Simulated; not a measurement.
Convergence of Al₃GaN₄ with the ratio of density to wavefunction cutoff

These are results of DFT PBE, scalar-relativistic, plane waves, PAW, not measurements.

```cif
data_structure
_symmetry_space_group_name_H-M 'P 1'
_symmetry_Int_Tables_number 1
_cell_length_a 4.4014
_cell_length_b 4.4014
_cell_length_c 4.4014
_cell_angle_alpha 90.000
_cell_angle_beta 90.000
_cell_angle_gamma 90.000
_cell_volume 85.27
loop_
_atom_site_label
_atom_site_type_symbol
_atom_site_fract_x
_atom_site_fract_y
_atom_site_fract_z
_atom_site_occupancy
Al1 Al 0.50000 0.50000 0.00000 1
Al2 Al 0.50000 0.00000 0.50000 1
Al3 Al 0.00000 0.50000 0.50000 1
Ga1 Ga 0.00000 0.00000 0.00000 1
N1 N 0.74416 0.74416 0.25584 1
N2 N 0.74416 0.25584 0.74416 1
N3 N 0.25584 0.74416 0.74416 1
N4 N 0.25584 0.25584 0.25584 1
```

```
plane-wave cutoff              : 420 eV
Γ-centred k-mesh               : 6×6×6
occupation rule                : Gaussian smearing, 0.02 eV
spin treatment                 : unpolarised
valence charge of the PAW sets : Al 3, Ga 13, N 5
```

The atoms are held and the ratio of density to wavefunction cutoff is swept. Energies are extrapolated to zero smearing and count from the reference run, 9. The cell isn't necessarily relaxed at this level. Pressure is positive in compression.

```json
{"ratio": "2", "ΔE (meV/atom)": "-2.40", "P (GPa)": "5.28", "largest change of a force component (eV/Å)": "0.003", "gap on mesh (eV)": "3.458"}
{"ratio": "3", "ΔE (meV/atom)": "-0.01", "P (GPa)": "4.99", "largest change of a force component (eV/Å)": "0.000", "gap on mesh (eV)": "3.457"}
{"ratio": "9", "ΔE (meV/atom)": "0.00", "P (GPa)": "4.99", "largest change of a force component (eV/Å)": "0.000", "gap on mesh (eV)": "3.457"}
```

Cost: 3 runs of about 0.38 core-minutes in all, on Intel Xeon Processor @ 2.50GHz (Skylake/Cascade Lake) (shared hosts).